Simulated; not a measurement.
Crystal: TiBr2.

```
CELL_PARAMETERS angstrom
3.62900 0.00000 0.00000
-1.81450 3.14281 0.00000
0.00000 0.00000 6.49200
ATOMIC_POSITIONS crystal
Br 0.66667 0.33333 0.75000
Br 0.33333 0.66667 0.25000
Ti 0.00000 0.00000 0.00000
```

- Program: an electronic-structure code
- Task: relaxation of cell and atoms
- Functional: r2SCAN
- Potentials or basis: built-in PAW
- Cutoff: 500 eV (not typed: the program's choice for these potentials)
- k mesh: 8 × 8 × 4
- Occupations: fermi-dirac, width 0.05 eV
- Spin: no spin polarisation
- Hubbard terms: Ti d U = 4 eV

At the start: volume 24.68 Å³/atom.

How do energy, volume and symmetry change on relaxing?

It ends after 5 steps and the volume is 27.26 Å³/atom (+10.5 %); space group P-3m1 (No. 164, to 0.05 Å).

Step by step:
| step | energy change (eV) | largest force (eV/Å) | volume (Å³) |
| --- | --- | --- | --- |
| 1 | 0.0000 | 0.0365 | 74.04 |
| 2 | -0.0543 | 0.2168 | 82.72 |
| 3 | -0.0623 | 0.0081 | 81.95 |
| 4 | -0.0625 | 0.0013 | 81.79 |
| 5 | -0.0647 | 0.0013 | 81.79 |

Final structure:
```
Br Ti
1.0
     3.78254    0.00000    0.00000
    -1.89127    3.27577    0.00000
     0.00000    0.00000    6.60108
Br Ti
2 1
Direct
  0.66667 0.33333 0.76351
  0.33333 0.66667 0.23649
  0.00000 0.00000 0.00000
```

Caveat: the plane-wave basis is chosen anew once the cell has moved, so the energies of steps on either side of that aren't comparable; U without spin polarisation on a metal has little footing; the PAW data sets come from PBE, with cores solved anew for the run's functional, which leaves a small shift of forces and pressure.

Time and hardware: the r2SCAN+U cell relaxation behind this (3 atoms in its input) needed 32 s on 2 threads of Arm Neoverse V1, with a peak memory of 0.63 GiB. The command was `dft run input.yaml --threads 2 --pin off --max-ram 5632MiB --backend cpu --events-out ev --progress --plain --runs-dir out`. The host was shared, and the program was a development build.
